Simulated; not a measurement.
**What moves the field gradients of ZrO2?**

Cell of run 1: a computed structure from the Materials Project (it need not be an observed phase).

```cif
data_ZrO2
_symmetry_space_group_name_H-M 'Pbca'
_symmetry_Int_Tables_number 61
_cell_length_a 5.0981
_cell_length_b 10.0931
_cell_length_c 5.2714
_cell_angle_alpha 90.000
_cell_angle_beta 90.000
_cell_angle_gamma 90.000
loop_
_atom_site_label
_atom_site_type_symbol
_atom_site_symmetry_multiplicity
_atom_site_Wyckoff_symbol
_atom_site_fract_x
_atom_site_fract_y
_atom_site_fract_z
Zr Zr 8 c 0.7531 0.3845 0.9659
O9 O 8 c 0.6278 0.2899 0.6253
O17 O 8 c 0.9975 0.4776 0.2612
```

One atom of each set is listed.

All runs are DFT with the program (plane waves and PAW, scalar-relativistic unless spin–orbit coupling is named, Γ-centred meshes, Fermi–Dirac smearing where given) in this cell.

Run 1: PBE, atoms as given; 420 eV, 5×3×4 k-points, smearing 0.02 eV.
Run 2: r2SCAN, atoms as given; 500 eV, 5×3×4 k-points, smearing 0.02 eV.
Run 3: PBE, gradients read without the response of the cores, atoms as given; 420 eV, 5×3×4 k-points, smearing 0.02 eV.

| run | Zr V_zz (η) | O9 V_zz (η) | O17 V_zz (η) |
| --- | --- | --- | --- |
| 1 | 5.01 (0.15) | -2.53 (0.57) | -1.30 (0.88) |
| 2 | ? | ? | ? |
| 3 | 4.97 (0.14) | -2.61 (0.56) | -1.33 (0.88) |

V_zz in 10²¹ V/m².

**Question.** Estimate the row of run 2.

**Answer.** Zr: 5.06 (0.16); O9: -2.61 (0.59); O17: -1.38 (0.83). It lies nearest to run 1, from whose tensors on these sites it differs by 0.10 at most (largest principal value of the difference, on O17). Taken one at a time, the functional (r2SCAN with its higher cutoff) moves the tensors on these sites by up to 0.10 (largest principal value of the change, on O17), the response of the cores by 0.09 (Zr).

Without spin–orbit coupling (the program notes it for Zr) the gradients can shift by some per cent, and by up to a factor of two, as the program warns.

Run times: 3 timed runs behind this (inputs of 24 atoms) took 74 s to 2.3 min of wall time each, on one thread of Arm Neoverse V1. Launch command: `dft run input.yaml --threads 1 --pin off --max-ram 2560MiB --backend cpu --events-out ev --progress --plain --runs-dir out`. The hosts were shared, and the program was a development build.
